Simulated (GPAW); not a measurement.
Cl:

```
Cl
1.0
     3.86698    0.00000    0.00000
     1.24866    3.65983    0.00000
     0.00000    0.00000    8.21000
Cl
4
Cartesian
  2.2174 2.3057 3.2840
  1.5890 3.1841 7.3890
  2.8982 1.3541 4.9260
  3.5266 0.4758 0.8210
```

| Item | Value |
| --- | --- |
| Program | GPAW 26.7.0 |
| Task | relaxation of cell and atoms |
| Functional | PBEsol |
| Potentials or basis | PAW data sets generated in the run's folder for this functional |
| Cutoff | 600 eV |
| Basis | pw |
| k mesh | 5 × 5 × 3 |
| Occupations | fermi-dirac, width 0.05 eV |
| Spin | no spin polarisation |

At the start: pressure -0.9 GPa; volume 29.05 Å³/atom.

How do energy, volume and symmetry change on relaxing?

Over 23 steps the energy falls by 27.0 meV/atom and the volume is 26.20 Å³/atom (-9.8 %); space group Cmce (No. 64, to 0.05 Å).

The path:
```tsv
step	energy change (eV)	largest force (eV/Å)	pressure (GPa)	volume (Å³)
1	0.0000	0.1229	-0.86	116.19
2	-0.0022	0.0974	-0.72	116.00
3	-0.0084	0.2551	-0.23	114.98
4	-0.0140	0.3647	0.02	113.98
5	-0.0352	0.6124	0.76	109.44
6	-0.0478	0.5311	1.00	106.05
7	-0.0601	0.2684	0.44	105.90
8	-0.0656	0.0616	-0.18	106.42
9	-0.0660	0.0700	-0.22	106.11
10	-0.0673	0.1091	-0.29	105.52
11	-0.0709	0.1916	-0.38	104.13
12	-0.0778	0.2711	-0.40	101.79
13	-0.0841	0.2593	-0.28	99.93
14	-0.0887	0.1563	-0.09	99.91
15	-0.0914	0.0193	0.22	100.45
16	-0.0916	0.0218	0.18	100.49
17	-0.0923	0.0451	0.08	100.61
18	-0.0941	0.0859	-0.07	101.00
19	-0.0975	0.1305	-0.24	101.85
20	-0.1019	0.1453	-0.35	103.07
21	-0.1059	0.1018	-0.27	104.16
22	-0.1079	0.0222	-0.07	104.74
23	-0.1081	0.0030	-0.01	104.78
```

Final structure:
```
Cl
1.0
     3.89079    0.40698    0.00002
     1.64152    3.55096   -0.00002
     0.00003   -0.00004    7.96965
Cl
4
Direct
  0.37142 0.62858 0.38828
  0.12866 0.87134 0.88830
  0.62858 0.37142 0.61172
  0.87134 0.12866 0.11170
```

Caveat: the real-space grid changes only in steps as the cell moves.

The PBEsol cell relaxation behind this (4 atoms in its input) needed 15 min of wall time on one thread of Intel Xeon Platinum 8375C (Ice Lake). The host was shared, so the time is rough.
